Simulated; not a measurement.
A run on Co$_{3}$Si that went wrong

Intended: Co$_{3}$Si, PBE, plane waves and PAW. The input:

```yaml
crystal:
  lattice:
    - [4.976470242, 0.0, 0.0]
    - [-2.488235121, 4.3097496507, 0.0]
    - [0.0, 0.0, 3.972794]
  atoms:
    - { symbol: Co, position: [0.0, 1.4435, 2.9796], spin: 1.12 }
    - { symbol: Co, position: [1.2381, 3.588, 2.9796], spin: 1.12 }
    - { symbol: Co, position: [-1.2381, 3.588, 2.9796], spin: 1.12 }
    - { symbol: Co, position: [2.4882, 2.8662, 0.9932], spin: 1.12 }
    - { symbol: Co, position: [1.2501, 0.7218, 0.9932], spin: 1.12 }
    - { symbol: Co, position: [3.7263, 0.7218, 0.9932], spin: 1.12 }
    - { symbol: Si, position: [2.4882, 1.4366, 2.9796] }
    - { symbol: Si, position: [0.0, 2.8732, 0.9932] }
basis:
  ecutwfc: 420
kpoints:
  mp_grid: { grid: [6, 6, 6] }
hamiltonian:
  xc: pbe
scf:
  occupations: { method: gaussian, width: 0.1 }
  max_iter: 85
output:
  forces: true
  stress: true
  eigenvalues: true
  populations: true
magnetization:
  spin_polarized: true
```

Command:

```bash
dft run input.yaml --threads 2 --pin off --max-ram 5120MiB --backend cpu --events-out ev --progress --plain --runs-dir out
```

From the log (HF is the Harris–Foulkes energy, dr2 the density residual in eV):

```text
Pseudopotential: Co, paw, valence charge 17, recommended cutoff 420 eV (normal)
Pseudopotential: Si, paw, valence charge 4, recommended cutoff 420 eV (normal)
Crystal: 8 atoms, lattice volume = 85.206 Å³
Basis set: ecut = 420 eV, 1675 PW (Γ), exchange–correlation on 72×72×54 points (8 copies of the dense FFT grid, shifted against one another)
Bands: 71, of which v1, the nominal top of the filled ones, is band 55 counted from 1 (54 counted from 0)
Symmetry: 1 space group operations
Space group: P1 (ITA 1), of the structure as read, at distance tolerance 4.4e-5 Å
k-points: 112 of 216 (time reversal used)
Initial density: superposition of atomic densities
Starting moments: Σ|m| = 6.72 μB on 6 of 8 sites
SCF iter   1: HF=-30300.345355 eV  Δρ=5.57e-1 (↑3.32e-1 ↓5.57e-1) dr2=4.17e2  dr2_m=1.34e1  M=0.857 μB ∫|m|=0.897 μB
spin=Collinear: Kerker preconditioning applied to the charge; magnetization (m = ρ↑ − ρ↓) channel mixes plain (no charge-response kernel on spin).
SCF iter   2: HF=-30454.856209 eV  Δρ=2.81e-1 (↑1.20e-1 ↓2.81e-1) dr2=9.21e1  dr2_m=8.08e0  M=0.472 μB ∫|m|=0.481 μB
SCF iter   3: HF=-30629.657675 eV  Δρ=1.41e-1 (↑6.54e-2 ↓1.41e-1) dr2=4.48e1  dr2_m=1.76e0  M=0.300 μB ∫|m|=0.303 μB
SCF iter   4: HF=-30674.061515 eV  Δρ=5.15e-2 (↑5.15e-2 ↓4.64e-2) dr2=1.48e1  dr2_m=1.65e-2  M=0.043 μB ∫|m|=0.050 μB
   ...
SCF iter  18: HF=-30672.361492 eV  Δρ=9.00e-6 (↑9.00e-6 ↓8.88e-6) dr2=2.81e-7  dr2_m=2.91e-10  M=-0.000 μB ∫|m|=0.000 μB
SCF iter  19: HF=-30672.361493 eV  Δρ=4.54e-6 (↑4.48e-6 ↓4.54e-6) dr2=6.93e-8  dr2_m=1.39e-11  M=-0.000 μB ∫|m|=0.000 μB
SCF iter  20: F=-30672.361493 eV  HF=-30672.361493 eV  Δρ=5.05e-6 (↑5.00e-6 ↓5.05e-6) dr2=6.67e-8  dr2_m=9.84e-12  M=-0.000 μB ∫|m|=0.000 μB
Error: refused after 20 iterations: one_centre_occupation = 4.33e0 (threshold 2.00e0); read on the Co atom at site 4 (counted from 0), in its partial waves of l = 1. The loop had accepted its state. The figure is how many electrons the atom's PAW partial-wave expansion lays in one spin orbital inside its sphere …
```

Question: Why did this happen?

Answer: The fault is Cartesian positions typed as fractional ones. The positions, taken modulo the cell, no longer form the crystal. The cure is fractional positions.

The change to the input (which also takes the mesh and iteration limit of the reference run):

```diff
 crystal:
   atoms:
-    - { symbol: Co, position: [0.0, 1.4435, 2.9796], spin: 1.12 }
-    - { symbol: Co, position: [1.2381, 3.588, 2.9796], spin: 1.12 }
-    - { symbol: Co, position: [-1.2381, 3.588, 2.9796], spin: 1.12 }
-    - { symbol: Co, position: [2.4882, 2.8662, 0.9932], spin: 1.12 }
-    - { symbol: Co, position: [1.2501, 0.7218, 0.9932], spin: 1.12 }
-    - { symbol: Co, position: [3.7263, 0.7218, 0.9932], spin: 1.12 }
-    - { symbol: Si, position: [2.4882, 1.4366, 2.9796] }
-    - { symbol: Si, position: [0.0, 2.8732, 0.9932] }
+    - { symbol: Co, position: [0.167472, 0.334944, 0.75], spin: 1.14 }
+    - { symbol: Co, position: [0.665056, 0.832528, 0.75], spin: 1.14 }
+    - { symbol: Co, position: [0.167472, 0.832528, 0.75], spin: 1.14 }
+    - { symbol: Co, position: [0.832528, 0.665056, 0.25], spin: 1.14 }
+    - { symbol: Co, position: [0.334944, 0.167472, 0.25], spin: 1.14 }
+    - { symbol: Co, position: [0.832528, 0.167472, 0.25], spin: 1.14 }
+    - { symbol: Si, position: [0.66666667, 0.33333333, 0.75] }
+    - { symbol: Si, position: [0.33333333, 0.66666667, 0.25] }
 kpoints:
-  mp_grid: { grid: [6, 6, 6] }
+  mp_grid: { grid: [12, 12, 10] }
 scf:
-  max_iter: 85
```

Result of the mended run: a pressure of 0.83 GPa, a largest force of 0.143 eV/Å.

The mended run took 3.2 min on 2 threads of AMD EPYC (Zen 3) (shared host), peak memory 1.2 GiB.